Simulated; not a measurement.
**CrN: convergence with k mesh**

Input of the first run (k mesh 3 × 3 × 3); the others differ in this setting and in those tied to it:

File input.yaml:

```yaml
crystal:
  lattice:
    - [0.0, 2.19985822, 2.19985822]
    - [2.19985822, 0.0, 2.19985822]
    - [2.19985822, 2.19985822, 0.0]
  atoms:
    - { symbol: Cr, position: [0.75, 0.75, 0.75], spin: 3.0 }
    - { symbol: "N", position: [0.0, 0.0, 0.0] }
hamiltonian:
  xc: lda
  pseudopotentials: { kind: paw }
magnetization:
  spin_polarized: true
kpoints:
  mp_grid: { grid: [3, 3, 3] }
scf:
  occupations: { method: fermi_dirac, width: 0.05 }
output:
  forces: true
  stress: true
  eigenvalues: true
```

Potentials or basis: built-in PAW.

The run is started by

```console
$ dft run input.yaml --threads 2 --pin off --max-ram 5632MiB --backend cpu --events-out ev --progress --plain --runs-dir out
```

The cell comes from a database or a generator and needn't be the stable form of this composition.

Hardware: 2 threads of Arm Neoverse V2, with other jobs on the host.

The values tried are 3 × 3 × 3, 4 × 4 × 4, 5 × 5 × 5, 6 × 6 × 6, 8 × 8 × 8, 9 × 9 × 9, 12 × 12 × 12, 14 × 14 × 14, 17 × 17 × 17, loosest first. From which on does the pressure stay within 0.1 GPa of the tightest run that finished?

From 14 × 14 × 14 on.

```tsv
k mesh	energy less the tightest run, at zero smearing (meV/atom)	pressure (GPa)	absolute moment (μB)	SCF cycles	CPU time (s)	peak memory (GiB)
3 × 3 × 3	-108.17	-20.58	1.79	12	0.88	0.26
4 × 4 × 4	3.95	-16.56	1.98	11	1.1	0.26
5 × 5 × 5	-2.42	-21.41	1.49	12	1.4	0.26
6 × 6 × 6	-2.44	-17.29	1.93	11	1.8	0.27
8 × 8 × 8	-1.06	-18.40	1.82	11	2.8	0.28
9 × 9 × 9	2.07	-17.31	1.91	13	3.8	0.28
12 × 12 × 12	0.18	-17.53	1.90	11	6.1	0.31
14 × 14 × 14	0.48	-17.62	1.89	11	8.6	0.34
17 × 17 × 17	0.00	-17.63	1.89	11	13	0.39
```

Against the tightest run, the energy stays within 1 meV/atom from 12 × 12 × 12 on; the absolute moment stays within 0.02 μB from 12 × 12 × 12 on. Meshes of other sizes hit other points, so gaps and Fermi surfaces needn't settle smoothly. The tightest run that finished is the yardstick and may itself not be fully converged.

Caveat, for the tightest run too: so large a pressure means that the cell lies far from this level's equilibrium, or that cutoff or potentials fall short; the pressure holds a Pulay correction of +0.7 GPa for the finite cutoff; a cell with one magnetic atom can't hold antiferromagnetic order, which such compounds often take; the PAW data sets come from PBE, with cores solved anew for the run's functional, which leaves a small shift of forces and pressure.
